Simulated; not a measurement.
# WSeS: further runs, part 2 of 2

The steps go on from the part before.

## (3) Relaxation of cell and atoms, PBE

Input file input.yaml:

```yaml
crystal:
  lattice:
    - [3.2478306547, 0.0, 0.0]
    - [-1.6239153274, 2.8127038542, 0.0]
    - [0.0, 0.0, 22.77338267]
  atoms:
    - { symbol: W, position: [0.3333333333, 0.6666666667, 0.4513228] }
    - { symbol: W, position: [0.0, 0.0, 0.15054715] }
    - { symbol: Se, position: [0.0, 0.0, 0.37720394] }
    - { symbol: Se, position: [0.0, 0.0, 0.52538137] }
    - { symbol: S, position: [0.3333333333, 0.6666666667, 0.21810246] }
    - { symbol: S, position: [0.3333333333, 0.6666666667, 0.08304627] }
hamiltonian:
  xc: pbe
  pseudopotentials: { kind: paw }
kpoints:
  mp_grid: { grid: [9, 9, 2] }
scf:
  occupations: { method: fermi_dirac, width: 0.05 }
output:
  forces: true
  stress: true
  eigenvalues: true
relax:
  f_tol: 0.01
  max_steps: 40
  cell: { stress_tol: 0.05 }
```

Potentials or basis: built-in PAW.

The run is started by

```sh
$ dft run input.yaml --threads 2 --pin off --max-ram 5632MiB --backend cpu --events-out ev --progress --plain --runs-dir out
```

What it wrote:

```text
Warning: RAYON_NUM_THREADS=2 ignored (pool sized by the plan → 2); use --threads N
Engine: dft, aarch64-unknown-linux-gnu
Pseudopotentials: kind: paw
Pseudopotential: W, paw, valence charge 14, recommended cutoff 420 eV (normal), W.paw
Pseudopotential: Se, paw, valence charge 16, recommended cutoff 420 eV (normal), Se.paw
Pseudopotential: S, paw, valence charge 6, recommended cutoff 420 eV (normal), S.paw
Functional definition: PBE
  parameter kappa = 0.804
  parameter beta = 0.06672455060314922
  exchange = pbe_x(kappa = kappa, mu = beta*pi^2/3)
  correlation = pbe_c(beta = beta)
Crystal: 6 atoms, lattice volume = 208.039 Å³
Basis set: ecut = 420 eV, 4157 PW (Γ), exchange–correlation on 48×48×320 points (8 copies of the dense FFT grid, shifted against one another)
Bands: 44, of which v1, the nominal top of the filled ones, is band 36 counted from 1 (35 counted from 0)
Symmetry: 6 space group operations
Space group: P3m1 (ITA 156), of the structure as read, at distance tolerance 5.9e-5 Å
k-points: 24 of 162 (time reversal used)
Non-local potential: W, projectors of the file, l = 0: 3, l = 1: 2, l = 2: 2, l = 3: 1
Non-local potential: Se, projectors of the file, l = 0: 2, l = 1: 2, l = 2: 3, l = 3: 1
Non-local potential: S, projectors of the file, l = 0: 2, l = 1: 2, l = 2: 2
PAW form: soft (Blöchl's): semilocal exchange-correlation on the pseudo side does not see the compensation charge
PAW one-centre angular grid: W, 590 points (default); XC on 64 Gauss nodes
PAW one-centre angular grid: Se, 590 points (default); XC on 64 Gauss nodes
PAW one-centre angular grid: S, 110 points (default); XC on 64 Gauss nodes
[... 140 lines left out ...]
  E_vpaw       = 177.161307  (= ΣTr[D̂ρ^β])
  E_aug_tail   = -0.001337  (compensation charges beyond the density's cutoff)
  E_ewald      = 13371.295524
  E_smearing   = -0.000021  (= −TS)
  E_closure    = -0.000000  (closes the sum)
  Σ components = -33516.025390   (vs F -33516.025390, Δ=0.00e0)
--- Forces (eV/Å), atoms counted from 1 ---
  atom   1  W      0.00000000    -0.00000000     0.00004537
  atom   2  W     -0.00000000     0.00000000    -0.00013091
  atom   3  Se    -0.00000000     0.00000000     0.00034304
  atom   4  Se    -0.00000000     0.00000000    -0.00005516
  atom   5  S      0.00000000    -0.00000000    -0.00003039
  atom   6  S      0.00000000    -0.00000000    -0.00017311
  max |Σ_I F_I| component: 1.17e-6 eV/Å
--- Stress (GPa, compression-positive) ---
       -0.000959       0.000000      -0.000000
       -0.000000      -0.000959       0.000000
       -0.000000       0.000000       0.001485
  P = ⅓ Tr σ = -0.0001 GPa (-0.001 kbar)
--- Band table (eV; the first three rows and the last of 24) ---
  k-point 0: bands = ["-70.4966", "-69.6262", "-43.2383", "-43.2383", "-43.2377", "-43.2377", "-43.2079", "-43.2079", "-43.2068", "-43.2068", "-43.1959", "-43.1941", "-34.7258", "-34.6395", "-34.6395", "-33.9351", "-33.7598", "-33.7598", "-11.0120", "-10.5837", "-9.3867", "-9.3620", "-2.5606", "-2.0348", "0.5782", "0.5782", "1.5830", "1.7774", "1.7774", "1.9825", "2.1179", "2.1179", "3.2635", "3.2635", "3.6333", "3.8535", "6.2711", "6.2711", "6.4860", "6.4860", "7.3879", "7.3879", "7.5006", "7.5006"]
  k-point 1: bands = ["-70.4966", "-69.6262", "-43.2383", "-43.2383", "-43.2377", "-43.2377", "-43.2079", "-43.2079", "-43.2068", "-43.2068", "-43.1959", "-43.1941", "-34.7259", "-34.6395", "-34.6395", "-33.9352", "-33.7598", "-33.7598", "-11.0120", "-10.5837", "-9.3867", "-9.3620", "-2.5606", "-2.0348", "0.5782", "0.5782", "1.5830", "1.7774", "1.7774", "1.9825", "2.1179", "2.1179", "3.2635", "3.2635", "3.6333", "3.8535", "6.2711", "6.2711", "6.4860", "6.4860", "7.3879", "7.3879", "7.5006", "7.5006"]
  k-point 2: bands = ["-70.4951", "-69.6248", "-43.2382", "-43.2378", "-43.2377", "-43.2371", "-43.2080", "-43.2080", "-43.2071", "-43.2068", "-43.1956", "-43.1938", "-34.7202", "-34.6711", "-34.6469", "-33.9288", "-33.7909", "-33.7670", "-10.8278", "-10.3912", "-9.3069", "-9.2761", "-2.3420", "-1.7862", "0.1118", "0.7582", "0.9185", "1.5003", "1.5620", "1.5774", "2.2151", "2.3052", "2.9492", "3.1705", "3.5449", "3.7465", "6.1440", "6.1548", "6.3236", "6.6157", "6.7771", "7.0235", "7.2651", "7.6871"]
  k-point 23: bands = ["-70.4828", "-69.6125", "-43.2362", "-43.2349", "-43.2349", "-43.2346", "-43.2099", "-43.2093", "-43.2082", "-43.2079", "-43.1933", "-43.1912", "-34.8387", "-34.8104", "-34.6715", "-33.9551", "-33.9284", "-33.8742", "-8.8339", "-8.6036", "-8.1387", "-8.1012", "-2.0047", "-1.6559", "-1.1585", "-1.0300", "-0.7984", "-0.3072", "-0.1295", "0.4365", "0.5734", "0.8917", "1.3495", "1.8083", "3.5101", "4.3088", "5.0736", "6.1406", "6.9184", "7.0582", "7.4219", "7.8529", "8.7139", "9.3917"]
--- Relaxed structure (7 steps of the walk, 7 accepted, 1 SCFs on fresh bases) ---
  F+E_penalty+E_count = -33516.02539039 eV   max|allowed force component| = 3.432e-4 eV/Å   (the final SCF, on the basis selected at the relaxed cell)
  cell:  # Å, volume = 211.7529 Å³
    - [3.2511008969928614, 2.889648312447004e-11, -2.2520478051746947e-33]
    - [-1.6255504485214562, 2.8155359670477456, 1.3650803288246316e-32]
    - [-1.5791077772704063e-32, 1.0140832757158393e-31, 23.133318297069582]
  atoms:
    - { symbol: W, position: [0.3333333333333333, 0.6666666666666665, 0.46353602775294583] }
    - { symbol: W, position: [-4.9007637409041445e-33, -3.7007434155248937e-17, 0.13833156485744513] }
    - { symbol: Se, position: [1.035798926822715e-33, -3.700743415524893e-17, 0.3898531446225111] }
    - { symbol: Se, position: [5.2607546801962145e-33, -3.7007434155248937e-17, 0.5372136187297627] }
    - { symbol: S, position: [0.3333333333333333, 0.6666666666666665, 0.2053143760096717] }
    - { symbol: S, position: [0.3333333333333333, 0.6666666666666665, 0.07135525802766371] }
```

Run time: 84 s. Hardware: 2 threads of Arm Neoverse V2, shared host; peak memory 0.56 GiB.

What came out:

```
Free energy                            : -33516.0254 eV
Relaxed volume                         : 35.29 Å³/atom
Relaxed cell                           : a = 3.251 Å, b = 3.251 Å, c = 23.133 Å, α = 90.00°, β = 90.00°, γ = 120.00°
Space group after relaxing (to 0.05 Å) : P3m1 (No. 156)
Energy gained by relaxing              : 2.6 meV/atom
Ionic steps                            : 8
Band gap on the k mesh                 : 0.76 eV, direct
```

The path:
```tsv
step	energy change (eV)	largest force (eV/Å)	volume (Å³)
1	0.0000	0.3345	208.04
2	-0.0040	0.3568	209.02
3	-0.0135	0.0370	210.48
4	-0.0146	0.0162	210.24
5	-0.0152	0.0174	210.71
6	-0.0155	0.0031	211.45
7	-0.0155	0.0003	211.75
8	-0.0159	0.0003	211.75
```

Final structure:
```xyz
6
Lattice="3.2511 0.0000 0.0000 -1.6256 2.8155 0.0000 0.0000 0.0000 23.1333" Properties=species:S:1:pos:R:3 pbc="T T T"
W     0.0000    1.8770   10.7231
W     0.0000    0.0000    3.2001
Se    0.0000    0.0000    9.0186
Se    0.0000    0.0000   12.4275
S     0.0000    1.8770    4.7496
S     0.0000    1.8770    1.6507
```

Levels at points of the mesh, in eV from the valence-band top:
```tsv
k point	band 32	band 33	band 34	band 35	band 36	band 37	band 38	band 39	band 40	band 41
(0.00, 0.00, 0.00)	-2.19	-1.05	-1.05	-0.68	-0.46	1.96	1.96	2.18	2.18	3.08
(0.00, 0.00, -0.50)	-2.19	-1.05	-1.05	-0.68	-0.46	1.96	1.96	2.18	2.18	3.08
```

Caveat: odd divisions of the mesh miss points on the zone boundary, where band edges often lie, so the gap on the mesh can be too wide; the plane-wave basis is chosen anew once the cell has moved, so the energies of steps on either side of that aren't comparable; spin-orbit coupling is left out, which moves the levels of the heavy elements.

## (4) Relaxation of cell and atoms, PBEsol

Edit input.yaml of step 3 so:

```diff
@@ -13,3 +13,3 @@
 hamiltonian:
-  xc: pbe
+  xc: pbesol
   pseudopotentials: { kind: paw }
```

Potentials or basis: built-in PAW.

The run is started by

```sh
$ dft run input.yaml --threads 2 --pin off --max-ram 5632MiB --backend cpu --events-out ev --progress --plain --runs-dir out
```

What it wrote:

```text
Warning: RAYON_NUM_THREADS=2 ignored (pool sized by the plan → 2); use --threads N
[... 5 set-up lines as earlier in the session ...]
Functional definition: PBEsol
  exchange = pbesol_x
  correlation = pbesol_c
Crystal: 6 atoms, lattice volume = 208.039 Å³
Basis set: ecut = 420 eV, 4157 PW (Γ), exchange–correlation on 48×48×320 points (8 copies of the dense FFT grid, shifted against one another)
Bands: 44, of which v1, the nominal top of the filled ones, is band 36 counted from 1 (35 counted from 0)
[... 2 set-up lines as earlier in the session ...]
k-points: 24 of 162 (time reversal used)
[... 12 set-up lines as earlier in the session ...]
Functional: x = pbesol(κ = 0.804, μ = 0.12345679012345678), c = pbesol(β = 0.046)
SCF iter   1: F=—  HF=-33135.709656 eV  |F-HF|=—  |Δ(HF+E_count)|=         —  Δρ=5.46e-3  dr2=1.29e-1  ethr=1.77e-3  ⟨swp⟩=9.2  Hψ=4739  notcnv=0
preconditioner: auto → Resta (q_TF=auto, 2.286 Å⁻¹)  ε∞=4.3  [insulator: Δε(μ)=0.787 eV  Ē_g=8.453 eV  σ=0.050 eV  W_gap=1.00  n_scr=34 (ndim 8)  ℏωp=15.4 eV  f_vac=0.434  D(μ)=0.00/eV (n_scr^D=0)  ε∞_Penn≈4.3  vacuum switching on, ρ_ref=5.2e-3 e/Å³]
SCF iter   2: F=—  HF=-33135.699697 eV  |F-HF|=—  |Δ(HF+E_count)|=   9.96e-3  Δρ=2.61e-3  dr2=1.78e-2  ethr=1.79e-4  ⟨swp⟩=3.0  Hψ=1848  notcnv=0  defer=44
SCF iter   3: F=—  HF=-33135.699416 eV  |F-HF|=—  |Δ(HF+E_count)|=   2.80e-4  Δρ=1.43e-3  dr2=2.54e-3  ethr=2.48e-5  ⟨swp⟩=2.0  Hψ=1356  notcnv=0  defer=44
SCF iter   4: F=—  HF=-33135.701085 eV  |F-HF|=—  |Δ(HF+E_count)|=   1.67e-3  Δρ=4.51e-4  dr2=1.61e-3  ethr=3.53e-6  ⟨swp⟩=2.0  Hψ=1584  notcnv=0  defer=44
SCF iter   5: F=—  HF=-33135.701006 eV  |F-HF|=—  |Δ(HF+E_count)|=   7.91e-5  Δρ=1.29e-4  dr2=6.28e-5  ethr=2.24e-6  ⟨swp⟩=2.0  Hψ=1216  notcnv=0  defer=44
SCF iter   6: F=—  HF=-33135.700924 eV  |F-HF|=—  |Δ(HF+E_count)|=   8.14e-5  Δρ=5.36e-5  dr2=4.19e-5  ethr=8.72e-8  ⟨swp⟩=3.6  Hψ=2252  notcnv=0  defer=44
SCF iter   7: F=—  HF=-33135.700921 eV  |F-HF|=—  |Δ(HF+E_count)|=   3.07e-6  Δρ=3.43e-5  dr2=4.98e-6  ethr=5.82e-8  ⟨swp⟩=2.0  Hψ=1233  notcnv=0  defer=44
SCF iter   8: F=—  HF=-33135.700922 eV  |F-HF|=—  |Δ(HF+E_count)|=   1.35e-7  Δρ=1.58e-5  dr2=1.40e-6  ethr=6.92e-9  ⟨swp⟩=2.1  Hψ=1860  notcnv=0  defer=44
SCF iter   9: F=—  HF=-33135.700922 eV  |F-HF|=—  |Δ(HF+E_count)|=   8.56e-8  Δρ=5.30e-6  dr2=1.23e-7  ethr=1.94e-9  ⟨swp⟩=3.0  Hψ=1998  notcnv=0  defer=44
[... 83 lines left out ...]
SCF converged after 7 iterations
Free energy (F): -33135.742903 eV
Harris-Foulkes:  -33135.742903 eV  (|F-HF|=2.91e-11)
Internal energy: -33135.742900 eV  (E = F + TS)
E sigma→0 (E₀):  -33135.742902 eV
Entropy (-TS):   -0.000003 eV (-0.000 meV/atom)
Fermi energy:    5.183258 eV
--- Per-component energies (eV) ---
  E_band       = -1576.980547
  E_kinetic    = 1357.017739
  E_local      = -54388.555661  (includes V_loc(G=0)·N_el)
  E_nonlocal   = -1120.880319
  E_hartree    = 26628.288394
  E_xc         = -931.827399
  E_vxc        = -851.418790  (∫ρ·V_xc dr)
  E_paw        = -21776.683791  (= ΣΔE_a)
  E_vpaw       = 170.280686  (= ΣTr[D̂ρ^β])
  E_aug_tail   = -0.001337  (compensation charges beyond the density's cutoff)
  E_ewald      = 17094.315089
  E_core_change = 2.584384  (= ΣΔE_core)
  E_smearing   = -0.000003  (= −TS)
  E_closure    = 0.000000  (closes the sum)
  Σ components = -33135.742903   (vs F -33135.742903, Δ=0.00e0)
--- Forces (eV/Å), atoms counted from 1 ---
  atom   1  W      0.00000000    -0.00000000     0.00235371
  atom   2  W     -0.00000000     0.00000000    -0.00453156
  atom   3  Se    -0.00000000     0.00000000     0.00174841
  atom   4  Se     0.00000000     0.00000000    -0.00069912
  atom   5  S      0.00000000     0.00000000    -0.00531387
  atom   6  S      0.00000000     0.00000000     0.00644255
  max |Σ_I F_I| component: 1.23e-7 eV/Å
--- Stress (GPa, compression-positive) ---
        0.033810      -0.000000      -0.000000
       -0.000000       0.033810      -0.000000
       -0.000000      -0.000000      -0.000367
  P = ⅓ Tr σ = 0.0224 GPa (0.224 kbar)
--- Band table (eV; the first three rows and the last of 24) ---
  k-point 0: bands = ["-69.8941", "-69.1108", "-42.8676", "-42.8676", "-42.8595", "-42.8595", "-42.8395", "-42.8395", "-42.8285", "-42.8282", "-42.8282", "-42.8158", "-34.1637", "-34.0321", "-34.0321", "-33.4607", "-33.2329", "-33.2329", "-10.7248", "-10.4027", "-9.1845", "-8.9578", "-2.4059", "-1.7577", "1.0403", "1.0403", "1.5915", "2.2947", "2.2947", "2.5108", "2.5108", "2.6359", "3.7225", "3.7225", "3.8825", "4.5179", "6.8570", "6.8570", "7.0938", "7.0938", "7.9457", "7.9457", "8.0813", "8.0813"]
  k-point 1: bands = ["-69.8941", "-69.1108", "-42.8676", "-42.8676", "-42.8595", "-42.8595", "-42.8395", "-42.8395", "-42.8285", "-42.8282", "-42.8282", "-42.8158", "-34.1638", "-34.0321", "-34.0321", "-33.4608", "-33.2329", "-33.2329", "-10.7249", "-10.4027", "-9.1845", "-8.9578", "-2.4059", "-1.7577", "1.0403", "1.0403", "1.5915", "2.2947", "2.2947", "2.5108", "2.5108", "2.6359", "3.7225", "3.7225", "3.8826", "4.5179", "6.8570", "6.8570", "7.0938", "7.0938", "7.9457", "7.9457", "8.0813", "8.0813"]
  k-point 2: bands = ["-69.8923", "-69.1090", "-42.8676", "-42.8669", "-42.8595", "-42.8588", "-42.8398", "-42.8396", "-42.8285", "-42.8283", "-42.8281", "-42.8154", "-34.1570", "-34.0697", "-34.0408", "-33.4531", "-33.2699", "-33.2414", "-10.5263", "-10.1973", "-9.0795", "-8.8844", "-2.1719", "-1.5026", "0.5527", "1.1741", "1.2345", "1.9156", "1.9368", "1.9988", "2.7132", "2.7608", "3.3896", "3.6120", "3.8650", "4.3033", "6.7200", "6.7502", "6.9149", "7.2212", "7.3297", "7.5719", "7.8254", "8.2593"]
  k-point 23: bands = ["-69.8769", "-69.0936", "-42.8648", "-42.8638", "-42.8565", "-42.8557", "-42.8416", "-42.8410", "-42.8303", "-42.8297", "-42.8252", "-42.8125", "-34.2684", "-34.2348", "-34.0982", "-33.4641", "-33.4324", "-33.3873", "-8.3354", "-8.1570", "-7.7557", "-7.7463", "-1.7479", "-1.3443", "-0.9771", "-0.8191", "-0.4786", "0.1049", "0.1101", "0.6942", "1.0320", "1.1435", "1.8057", "2.1642", "3.9839", "4.6889", "5.6764", "6.6826", "7.0876", "7.6451", "8.0257", "8.3506", "9.4144", "9.9418"]
--- Relaxed structure (5 steps of the walk, 4 accepted, 1 SCFs on fresh bases) ---
  F+E_penalty+E_count = -33135.74290321 eV   max|allowed force component| = 6.443e-3 eV/Å   (the final SCF, on the basis selected at the relaxed cell)
  cell:  # Å, volume = 200.3286 Å³
    - [3.205000914052641, 2.8486739950455153e-11, -3.659577683615262e-33]
    - [-1.602500457050991, 2.77561221070769, 2.073580168077e-33]
    - [-2.5660501380644106e-32, 1.9738847215880082e-33, 22.519358813272408]
  atoms:
    - { symbol: W, position: [0.3333333333333333, 0.6666666666666665, 0.44423926607112246] }
    - { symbol: W, position: [4.2874854753299326e-33, -3.700743415524893e-17, 0.1576298865128442] }
    - { symbol: Se, position: [-3.341668247353263e-33, -3.700743415524893e-17, 0.3687589477594654] }
    - { symbol: Se, position: [-2.187289507305467e-33, -3.700743415524893e-17, 0.5196419969226947] }
    - { symbol: S, position: [0.3333333333333333, 0.6666666666666665, 0.2263477160118641] }
    - { symbol: S, position: [0.3333333333333333, 0.6666666666666665, 0.0889861767220091] }
```

Wall time 63 s (2 threads of Arm Neoverse V2, shared host); peak memory 0.56 GiB.

What came out:

- Free energy: -33135.7429 eV
- Relaxed volume: 33.39 Å³/atom
- Relaxed cell: a = 3.205 Å, b = 3.205 Å, c = 22.519 Å, α = 90.00°, β = 90.00°, γ = 120.00°
- Space group after relaxing (to 0.05 Å): P3m1 (No. 156)
- Energy gained by relaxing: 7.0 meV/atom
- Ionic steps: 5
- Largest force after relaxing: 0.006 eV/Å
- Band gap on the k mesh: 0.99 eV, direct

Forces in eV/Å, atoms in the order of the input:
```
W    0.000  0.000  0.002
W    0.000  0.000 -0.005
Se   0.000  0.000  0.002
Se   0.000  0.000 -0.001
S    0.000  0.000 -0.005
S    0.000  0.000  0.006
```

Step by step:
| step | energy change (eV) | largest force (eV/Å) | volume (Å³) |
| --- | --- | --- | --- |
| 1 | 0.0000 | 0.1240 | 208.04 |
| 2 | -0.0383 | 0.0934 | 202.03 |
| 3 | -0.0424 | 0.0336 | 200.27 |
| 4 | -0.0427 | 0.0066 | 200.33 |
| 5 | -0.0420 | 0.0064 | 200.33 |

Final structure:
```
CELL_PARAMETERS angstrom
3.20500 0.00000 0.00000
-1.60250 2.77561 0.00000
0.00000 0.00000 22.51936
ATOMIC_POSITIONS crystal
W 0.33333 0.66667 0.44424
W 0.00000 0.00000 0.15763
Se 0.00000 0.00000 0.36876
Se 0.00000 0.00000 0.51964
S 0.33333 0.66667 0.22635
S 0.33333 0.66667 0.08899
```

Caveat: odd divisions of the mesh miss points on the zone boundary, where band edges often lie, so the gap on the mesh can be too wide; the plane-wave basis is chosen anew once the cell has moved, so the energies of steps on either side of that aren't comparable; spin-orbit coupling is left out, which moves the levels of the heavy elements; the PAW data sets come from PBE, with cores solved anew for the run's functional, which leaves a small shift of forces and pressure. PBEsol gaps usually lie below the measured ones, often by a third to a half.

## (5) Summary

```tsv
level	gap on the mesh (eV)	relaxed volume (Å³/atom)
LDA	1.06	32.06
PBE	0.76	35.29
PBEsol	0.99	33.39
```

Alike in all rows: task relaxation of cell and atoms; potentials or basis built-in PAW; no spin polarisation; cell relaxed; k mesh 9 × 9 × 2; cutoff (eV) 420; smearing fermi-dirac 0.05 eV.

Caveats: odd divisions of the mesh miss points on the zone boundary, where band edges often lie, so the gap on the mesh can be too wide; the plane-wave basis is chosen anew once the cell has moved, so the energies of steps on either side of that aren't comparable; spin-orbit coupling is left out, which moves the levels of the heavy elements; the PAW data sets come from PBE, with cores solved anew for the run's functional, which leaves a small shift of forces and pressure (some runs).

Absolute energies hang on the potentials; compare differences alone.
